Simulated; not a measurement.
InCu2: strain energy, fitted

InCu2, P6_3/mmc, a = 4.393 Å, c = 5.257 Å. The structure is a COD entry; whether it is the stable form wasn't checked. The program: PBEsol, PAW, 420 eV, Γ-centred 12×12×8 mesh on 6 atoms, Gaussian smearing 0.10 eV; no spin polarisation. Series: biaxial strain in the a-b plane, c and atoms relaxed; x is the strain in per cent. y is the free energy over the unstrained cell, V0 = 14.645 Å³/atom.

| x (%) | y (meV/atom) |
| --- | --- |
| -4.5 | ? |
| -3.0 | 24.07 |
| -1.5 | 5.97 |
| 0.0 | 0.00 |
| 1.5 | 6.03 |
| 3.0 | 22.86 |
| 4.5 | 48.88 |

Task: Fit y = c2 x² + c3 x³ to the other rows, turn c2 into a modulus, and predict the missing energy.

Result: Least squares on the rows shown. y = 2.5847 x² − 0.035541 x³. In eV per unit strain² c2 is 25.85; M is the biaxial modulus (E = M V0 ε²): 25.85 × 160.2 / (14.645) = 283 GPa. At x = -4.5 the fit asked for gives 55.58 meV/atom. The run gave 58.18 meV/atom, so the fit is 2.60 meV/atom too low, 4.5 % of the span of the series, against an rms of 0.31 meV/atom on the fitted rows. The row lies outside the fitted range. With a term in x⁴ added, a fit to the same known rows predicts 52.87 meV/atom, further off still.

Wall time of the runs with 6 atoms in the input, where recorded: PBEsol single point, 26 s on one thread of Arm Neoverse V2; PBEsol cell relaxation (6 runs), 1.9 to 3.4 min each on one thread of Arm Neoverse V1. Each time covers all that its run computed. The hosts were shared, so the times are rough. The program was a development build.
